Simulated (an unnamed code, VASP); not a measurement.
# Two plane-wave programs on BaO2

```
CELL_PARAMETERS angstrom
-1.88677 1.88677 3.37715
1.88677 -1.88677 3.37715
1.88677 1.88677 -3.37715
ATOMIC_POSITIONS crystal
Ba 0.00000 0.00000 0.00000
O 0.39124 0.39124 0.00000
O 0.60876 0.60876 0.00000
```

Alike in both runs: functional PBEsol; k mesh 10 × 10 × 10; no spin polarisation.

The unnamed code relaxed the structure, and its values are those at the end. VASP's run is a single point on that final structure, the one shown.

```csv
,VASP,unnamed code
version,VASP 6.6.1,unnamed code
potentials or method,"VASP PAW PBE potentials, release 64 (Ba_sv, O)","scalar-relativistic, plane waves, PAW"
plane-wave cutoff (eV),520,420
occupations,"gaussian, width 0.01 eV",fixed
valence electrons in the cell,22,22
```

```csv
,VASP,unnamed code,unnamed code less VASP
gap on the k mesh at the Fermi level (eV),1.95,2.06,+0.113
least direct gap on the mesh (eV),1.95,2.06,+0.113
pressure (GPa),2.5,0.0,-2.48
rms of the force components (eV/Å),0.120,0.000,-0.1198
```

Caveats: the PAW data sets were made with another functional, which shifts forces and pressure a little (VASP); spin-orbit coupling is left out, which moves the levels of the heavy elements. A k mesh can miss the band edges.

Cost of the runs:

|  | unnamed code | VASP |
| --- | --- | --- |
| wall time | 12 s | not given |
| run on | 1 thread | 1 core |
| processor | Arm Neoverse V1 | Intel Xeon Platinum 8488C (Sapphire Rapids) |
| launch command | `dft run input.yaml --threads 1 --pin off --max-ram 2560MiB --backend cpu --events-out ev --progress --plain --runs-dir out` | `mpirun -np 1 vasp_std > vasp.out` |

Each run was timed once on a shared host, so it is rough. The unnamed code's time covers its whole relaxation, of 2 steps. The unnamed code was a development build. These times show the scale of the cost.
